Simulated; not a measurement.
# What DFT gives for PdS

```xyz
16
Lattice="6.4412 0.0000 0.0000 0.0000 6.4412 0.0000 0.0000 0.0000 6.6415" Properties=species:S:1:pos:R:3 pbc="T T T"
Pd    0.0000    0.0000    1.6604
Pd    0.0000    0.0000    4.9811
Pd    0.0000    3.2206    0.0000
Pd    3.2206    0.0000    3.3208
Pd    3.0596    1.6103    0.0000
Pd    4.8309    3.0596    3.3208
Pd    3.3816    4.8309    0.0000
Pd    1.6103    3.3816    3.3208
S     1.2882    2.0612    1.4611
S     4.3800    1.2882    4.7819
S     5.1529    4.3800    1.4611
S     2.0612    5.1529    4.7819
S     5.1529    4.3800    5.1804
S     2.0612    5.1529    1.8596
S     1.2882    2.0612    5.1804
S     4.3800    1.2882    1.8596
```

Method: r2SCAN, no spin polarisation; PAW, plane waves to 500 eV, 4×4×4 Γ-centred mesh, fermi-dirac occupations (width 0.0105 eV), atoms fixed.

Problem. Which atom feels the largest force, and which way?

Solution. The largest is on S9 (and as large on other atoms): 1.64 eV/Å, components (-0.47, -1.40, 0.72). It makes 124° with the line to a nearest neighbour, Pd3 at 2.27 Å.

Problem. Describe some of the short contacts.

Solution. Pd–S at 2.27 Å: least valence density 0.73 e/Å³ and ELF 0.41 there. Both are smooth PAW fields, read partly inside the augmentation spheres.

Problem. Is it stable against the elements?

Solution. -0.42 eV an atom against the elements' usual phases (free molecules for gases, crystals otherwise, with no correction for O₂ or N₂), so it is bound against them; other compounds may still compete. Relaxing would lower it.

Problem. What is the character of the valence top and the conduction bottom?

Solution. Within 0.7 eV of the edges, the states project mainly on Pd d (57 %) and S p (37 %) below the gap and on Pd d (46 %) and S p (40 %) above it.

Problem. Is the cell too large or too small?

Solution. The pressure is 3.1 GPa (compression positive), so with the atoms held at these fractions the cell would first expand; the forces are large, so a full relaxation may end otherwise. The principal stresses 1.5, 1.5, 6.2 GPa differ, so its shape would change too.

Problem. How is the charge shared?

Solution. Bader charges in e: Pd +0.39, S -0.39. In the mean Pd gives up most and S takes most.

Problem. Is there a gap, and of what kind?

Solution. The gap is 0.24 eV, indirect (the least direct gap found is 0.36 eV).

Origin: a database entry at a rescaled volume. Caveats: atoms or cell far from equilibrium.

Time and hardware: the run behind this (16 atoms in its input) took 2.8 min on one thread (processor not recorded). The program was a development build.
